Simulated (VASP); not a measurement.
GdTe:

```
Gd Te
1.0
     0.00000    3.11293    3.11293
     3.11293    0.00000    3.11293
     3.11293    3.11293    0.00000
Gd Te
1 1
Direct
  0.00000 0.00000 0.00000
  0.50000 0.50000 0.50000
```

The cell comes from a database or a generator and needn't be the stable form of this composition.

* Program: VASP 6.6.1
* Task: single point
* Functional: PBE
* Potentials or basis: VASP PAW PBE potentials, release 64 (Gd, Te)
* Cutoff: 520 eV
* k mesh: 7 × 7 × 7
* Occupations: fermi-dirac, width 0.05 eV
* Spin: collinear spin, ferromagnetic start
* Starting moments: [7.0, 0.0] μB

On this cell: pressure 0.9 GPa; largest force zero by symmetry; net moment 6.81 μB per cell; site moments Gd +6.62; Te -0.03 μB; band gap on the k mesh none (metal or under the smearing width).

The same run follows on a disturbed copy (atoms moved at random, drawn with an rms of 0.05 Å):

```
CELL_PARAMETERS angstrom
0.00000 3.11293 3.11293
3.11293 0.00000 3.11293
3.11293 3.11293 0.00000
ATOMIC_POSITIONS crystal
Gd 0.00421 0.99807 0.99584
Te 0.49249 0.49843 0.49763
```

Problem. What changes?

Solution. The energy (extrapolated to zero smearing) moves by +3.2 meV/atom; pressure 1.0 GPa; largest force 0.271 eV/Å; net moment 6.81 μB per cell; site moments Gd +6.62; Te -0.03 μB; band gap on the k mesh none (metal or under the smearing width).

Forces on the atoms (eV/Å):
```
Gd   0.038 -0.177 -0.202
Te  -0.038  0.177  0.202
```

Stress tensor (GPa, compression positive):
```
 0.90  0.00  0.00
 0.00  0.97 -0.02
 0.00 -0.02  1.00
```

Caveats: spin-orbit coupling is left out, which moves the levels of the heavy elements; a cell with one magnetic atom can't hold antiferromagnetic order, which such compounds often take; without U or exact exchange the f levels are misplaced, which can close gaps and shift moments and volumes.

Time and hardware: of two timed runs behind this (PBE single point; inputs of 2 atoms), the shorter needed 1.8 min of wall time and the longer 13 min, on one MPI rank of Intel Xeon Platinum 8488C (Sapphire Rapids). Launch command: `mpirun -np 1 vasp_std > vasp.out`. The hosts were shared with other jobs.
